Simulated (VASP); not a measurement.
# AlPt (P2_13) in VASP: further runs, part 4 of 4

VASP 6.6.1. Earlier steps stand in the parts before.

## Step 7: Band structure, PBE

File POSCAR:

```
AlPt
1.0
    4.8789320700      0.0000000000      0.0000000000
    0.0000000000      4.8789320700      0.0000000000
    0.0000000000      0.0000000000      4.8789320700
Pt Al
4 4
Direct
    0.8449369400      0.6550630600      0.3449369400
    0.6550630600      0.3449369400      0.8449369400
    0.3449369400      0.8449369400      0.6550630600
    0.1550630600      0.1550630600      0.1550630600
    0.1559679000      0.3440321000      0.6559679000
    0.3440321000      0.6559679000      0.1559679000
    0.6559679000      0.1559679000      0.3440321000
    0.8440321000      0.8440321000      0.8440321000
```

File INCAR.step1:

```
SYSTEM = AlPt
PREC = Accurate
ENCUT = 600
EDIFF = 1E-7
ISMEAR = -1
SIGMA = 0.05
LREAL = .False.
LASPH = .True.
NELM = 100
ALGO = Fast
ISIF = 2
LWAVE = .False.
LCHARG = .True.
LMAXMIX = 4
GGA = PE
```

File KPOINTS.step1:

```
regular mesh
0
Gamma
  5 5 5
  0 0 0
```

File INCAR.step2:

```
SYSTEM = AlPt
PREC = Accurate
ENCUT = 600
EDIFF = 1E-7
ISMEAR = 0
SIGMA = 0.05
LREAL = .False.
LASPH = .True.
NELM = 100
ALGO = Fast
ISIF = 2
LWAVE = .False.
LCHARG = .False.
LMAXMIX = 4
GGA = PE
ICHARG = 11
```

File KPOINTS.step2:

```
path GXMGRX,MR
10
line-mode
reciprocal
 0.0000000000  0.0000000000  0.0000000000  G
 0.0000000000  0.5000000000  0.0000000000  X

 0.0000000000  0.5000000000  0.0000000000  X
 0.5000000000  0.5000000000  0.0000000000  M

 0.5000000000  0.5000000000  0.0000000000  M
 0.0000000000  0.0000000000  0.0000000000  G

 0.0000000000  0.0000000000  0.0000000000  G
 0.5000000000  0.5000000000  0.5000000000  R

 0.5000000000  0.5000000000  0.5000000000  R
 0.0000000000  0.5000000000  0.0000000000  X

 0.5000000000  0.5000000000  0.0000000000  M
 0.5000000000  0.5000000000  0.5000000000  R
```

Potentials or basis: VASP PAW PBE potentials, release 54 (Pt, Al).

On the command line:

```
cat potpaw_PBE.54/Pt/POTCAR potpaw_PBE.54/Al/POTCAR > POTCAR
cp INCAR.step1 INCAR
cp KPOINTS.step1 KPOINTS
mpirun -np 1 vasp_std > vasp.out
cp INCAR.step2 INCAR
cp KPOINTS.step2 KPOINTS
mpirun -np 1 vasp_std > vasp.out
```

OUTCAR:

```text
SYSTEM = AlPt
   PREC = Accurate
   ENCUT = 600
   EDIFF = 1E-7
   ISMEAR = 0
   LREAL = .False.
   LASPH = .True.
   NELM = 100
   ISIF = 2
   GGA = PE
   ICHARG = 11

 ion  position               nearest neighbor table
   1  0.845  0.655  0.345-   6 2.60   7 2.60   8 2.60   7 2.61   8 2.61   6 2.61   5 2.63   2 3.02
                             2 3.02   3 3.02   4 3.02   3 3.02   4 3.02
   2  0.655  0.345  0.845-   5 2.60   7 2.60   8 2.60   5 2.61   7 2.61   8 2.61   6 2.63   1 3.02
                             1 3.02   3 3.02   3 3.02   4 3.02   4 3.02
   3  0.345  0.845  0.655-   5 2.60   6 2.60   8 2.60   6 2.61   5 2.61   8 2.61   7 2.63   1 3.02
                             4 3.02   2 3.02   2 3.02   1 3.02   4 3.02
   4  0.155  0.155  0.155-   5 2.60   6 2.60   7 2.60   7 2.61   6 2.61   5 2.61   8 2.63   2 3.02
                             3 3.02   1 3.02   3 3.02   1 3.02   2 3.02
   5  0.156  0.344  0.656-   2 2.60   3 2.60   4 2.60   3 2.61   4 2.61   2 2.61   1 2.63   8 3.02
                             6 3.02   6 3.02   8 3.02   7 3.02   7 3.02
   6  0.344  0.656  0.156-   1 2.60   3 2.60   4 2.60   1 2.61   3 2.61   4 2.61   2 2.63   8 3.02
                             5 3.02   5 3.02   7 3.02   7 3.02   8 3.02
   7  0.656  0.156  0.344-   1 2.60   2 2.60   4 2.60   2 2.61   1 2.61   4 2.61   3 2.63   8 3.02
                             8 3.02   5 3.02   6 3.02   6 3.02   5 3.02
   8  0.844  0.844  0.844-   1 2.60   2 2.60   3 2.60   3 2.61   2 2.61   1 2.61   4 2.63   5 3.02
                             6 3.02   7 3.02   7 3.02   5 3.02   6 3.02

  LATTYP: Found a simple cubic cell.
 ALAT       =     4.8789320700

  Lattice vectors:

 A1 = (   4.8789320700,   0.0000000000,   0.0000000000)
 A2 = (   0.0000000000,   4.8789320700,   0.0000000000)
 A3 = (   0.0000000000,   0.0000000000,   4.8789320700)

Analysis of symmetry for initial positions (statically):
=====================================================================
 Subroutine PRICEL returns:
 Original cell was already a primitive cell.

 Routine SETGRP: Setting up the symmetry group for a
 simple cubic supercell.

 Subroutine GETGRP returns: Found 12 space group operations
 (whereof  3 operations were pure point group operations)
 out of a pool of 48 trial point group operations.

The static configuration has the point symmetry C_3 .
 The point group associated with its full space group is T   .

Analysis of symmetry for dynamics (positions and initial velocities):
=====================================================================
 Subroutine PRICEL returns:
 Original cell was already a primitive cell.

 Routine SETGRP: Setting up the symmetry group for a
 simple cubic supercell.

 Subroutine GETGRP returns: Found 12 space group operations
 (whereof  3 operations were pure point group operations)
 out of a pool of 48 trial point group operations.

The dynamic configuration has the point symmetry C_3 .
 The point group associated with its full space group is T   .

 Subroutine INISYM returns: Found 12 space group operations
 (whereof  3 operations are pure point group operations),
 and found     1 'primitive' translations

----------------------------------------------------------------------------------------

                                     Primitive cell

  volume of cell :     116.1380

  direct lattice vectors                    reciprocal lattice vectors
     4.878932070  0.000000000  0.000000000     0.204962886  0.000000000  0.000000000
     0.000000000  4.878932070  0.000000000     0.000000000  0.204962886  0.000000000
     0.000000000  0.000000000  4.878932070     0.000000000  0.000000000  0.204962886

[... 66 lines left out ...]
 [... further k-points ...]
   k-points           NKPTS =     60   k-points in BZ     NKDIM =     60   number of bands    NBANDS=     31
   number of dos      NEDOS =    301   number of ions     NIONS =      8
   total plane-waves  NPLWV =  64000
   dimension x,y,z NGX =    40 NGY =   40 NGZ =   40
   dimension x,y,z NGXF=    80 NGYF=   80 NGZF=   80
   ions per type =               4   4
   NGX,Y,Z   is equivalent  to a cutoff of  13.63, 13.63, 13.63 a.u.
   NGXF,Y,Z  is equivalent  to a cutoff of  27.26, 27.26, 27.26 a.u.
 SYSTEM =  AlPt
   PREC   = accura    normal or accurate (medium, high low for compatibility)
   ISTART =      0    job   : 0-new  1-cont  2-samecut
   ICHARG =     11    charge: 1-file 2-atom 10-const
   ISPIN  =      1    spin polarized calculation?
   LNONCOLLINEAR =      F non collinear calculations
   LSORBIT =      F    spin-orbit coupling
   LASPH  =      T    aspherical Exc in radial PAW
   ENCUT  =  600.0 eV  44.10 Ry    6.64 a.u.   9.74  9.74  9.74*2*pi/ulx,y,z
   NELM   =    100;   NELMIN=  2; NELMDL=  0     # of ELM steps
   EDIFF  = 0.1E-06   stopping-criterion for ELM
   LREAL  =      F    real-space projection
   EDIFFG = 0.1E-05   stopping-criterion for IOM
   NSW    =      0    number of steps for IOM
   IBRION =     -1    ionic relax: 0-MD 1-quasi-New 2-CG
   NFREE  =      0    steps in history (QN), initial steepest desc. (CG)
   ISIF   =      2    stress and relaxation
   ISYM   =      2    0-nonsym 1-usesym 2-fastsym
   POTIM  = 0.5000    time-step for ionic-motion
   TEBEG  =    0.0;   TEEND  =   0.0 temperature during run
   PSTRESS=    0.0 pullay stress
   NELECT =      52.0000    total number of electrons
   NUPDOWN=      -1.0000    fix difference up-down
   EMIN   =  10.00;   EMAX   =-10.00  energy-range for DOS
   EFERMI =   0.00;   METHOD = LEGACY
   ISMEAR =     0;   SIGMA  =   0.05  broadening in eV -4-tet -1-fermi 0-gaus
   EFERMI_NEDOS =   21; number of points for ismear=-14 and -15
   IALGO  =     68    algorithm
   IMIX   =      4    mixing-type and parameters
     AMIX     =   0.40;   BMIX     =  1.00
     AMIX_MAG =   1.60;   BMIX_MAG =  1.00
  volume/ion in A,a.u.               =      14.52        97.97
  Fermi-wavevector in a.u.,A,eV,Ry     =   1.252423  2.366737 21.341614  1.568564
  Thomas-Fermi vector in A             =   2.386324
   LORBIT       =      0    0 simple, 1 ext, 2 COOP (PROOUT), +10 PAW based schemes
   GGA     = PE    functional components
   LHFCALC =     F    Hartree Fock is set to
   AEXX    =    0.0000 exact exchange contribution
   IVDW    =     0    specifies the selected vdW correction
   LEPSILON=     F    determine dielectric tensor
   LRPA    =     F    only Hartree local field effects (RPA)
 non-spin polarized calculation
 RMM-DIIS sequential band-by-band and
 Gauss-broadening in eV      SIGMA  =   0.05
  energy-cutoff  :      600.00
  volume of cell :      116.14
 maximum number of plane-waves:      3912
 NGX is ok and might be reduce to    40

 number of electron      52.0000008 magnetization

 Free energy of the ion-electron system (eV)
  ---------------------------------------------------
  ext. energy  EPLUGINS =         0.00000000
  ---------------------------------------------------
  free energy    TOTEN  =       -47.77867855 eV

  energy without entropy =      -47.77567959  energy(sigma->0) =      -47.77717907

 E-fermi :  10.4380     XC(G=0): -12.1640

 val. band max:       10.4030734985   @ k =   0.1111   0.1111   0.0000
 cond. band min:      10.4479116930   @ k =   0.5000   0.5000   0.1111
 fundamental gap:      0.0448381944
 Fermi energy:        10.4379879287

 k-point     1 :       0.0000    0.0000    0.0000
  band No.  band energies     occupation
      1      -0.6854      2.00000
      2       3.6082      2.00000
      3       3.6082      2.00000
      4       3.6082      2.00000
      5       5.0882      2.00000
      6       5.0882      2.00000
[... 805 lines left out ...]
     30      13.7890      0.00000
     31      14.1917      0.00000

 [... further k-points ...]
[... 5 lines left out ...]
  --------------------------------------------------------------------------------------
  -------------------------------------------------------------------------------------
  Total        6.3970013      6.3970013      6.3970013     -0.0000000     -0.0000000     -0.0000000
  in kB       88.2495919     88.2495919     88.2495919     -0.0000000     -0.0000000     -0.0000000
  external PRESSURE =      88.2495919 kB  Pullay stress =       0.0000000 kB

 VOLUME and BASIS-vectors are now :
 -----------------------------------------------------------------------------
  energy-cutoff  :      600.00
  volume of cell :      116.14
      direct lattice vectors                 reciprocal lattice vectors
     4.878932070  0.000000000  0.000000000     0.204962886  0.000000000  0.000000000
     0.000000000  4.878932070  0.000000000     0.000000000  0.204962886  0.000000000
     0.000000000  0.000000000  4.878932070     0.000000000  0.000000000  0.204962886

 POSITION                                       TOTAL-FORCE (eV/Angst)
 -----------------------------------------------------------------------------------
      4.12239      3.19601      1.68292        -0.067219      0.067219     -0.067219
      3.19601      1.68292      4.12239         0.067219     -0.067219     -0.067219
      1.68292      4.12239      3.19601        -0.067219     -0.067219      0.067219
      0.75654      0.75654      0.75654         0.067219      0.067219      0.067219
      0.76096      1.67851      3.20042        -0.025026      0.025026     -0.025026
      1.67851      3.20042      0.76096         0.025026     -0.025026     -0.025026
      3.20042      0.76096      1.67851        -0.025026     -0.025026      0.025026
      4.11798      4.11798      4.11798         0.025026      0.025026      0.025026
 -----------------------------------------------------------------------------------
    total drift:                               -0.000000     -0.000000      0.000000

  FREE ENERGIE OF THE ION-ELECTRON SYSTEM (eV)
  ---------------------------------------------------
  free  energy   TOTEN  =       -47.7786785496 eV

  energy  without entropy=      -47.7756795920  energy(sigma->0) =      -47.77717907
```

Wall time 3.5 min (1 thread of Intel Xeon Platinum 8488C (Sapphire Rapids), shared host); peak memory 0.36 GiB.

Results:

```
Band gap along the path : none (metal or under the smearing width)
```

Levels at the corners of the path, in eV from the Fermi level:
```csv
point,band 23,band 24,band 25,band 26,band 27,band 28,band 29,band 30
Γ,-1.77,-1.77,-0.26,-0.26,-0.26,4.15,4.15,4.16
X,-1.54,-1.54,-0.71,-0.71,1.20,1.20,2.67,2.67
X,-1.54,-1.54,-0.71,-0.71,1.20,1.20,2.67,2.67
M,-2.22,-2.22,0.33,0.33,1.26,1.26,2.76,2.77
M,-2.22,-2.22,0.33,0.33,1.26,1.26,2.76,2.77
Γ,-1.77,-1.77,-0.26,-0.26,-0.26,4.15,4.15,4.24
Γ,-1.77,-1.77,-0.26,-0.26,-0.26,4.15,4.15,4.16
R,-2.52,-2.52,-0.84,-0.84,-0.84,-0.84,6.48,6.48
R,-2.52,-2.52,-0.84,-0.84,-0.84,-0.84,6.48,6.48
X,-1.54,-1.54,-0.71,-0.71,1.20,1.20,2.67,2.67
M,-2.22,-2.22,0.33,0.33,1.26,1.26,2.76,2.77
R,-2.52,-2.52,-0.84,-0.84,-0.84,-0.84,6.48,6.48
```

Caveat: the log is that of the step along the path at fixed density, whose energy, stress, charges and moments have no meaning; spin-orbit coupling is left out, which moves the levels of the heavy elements.
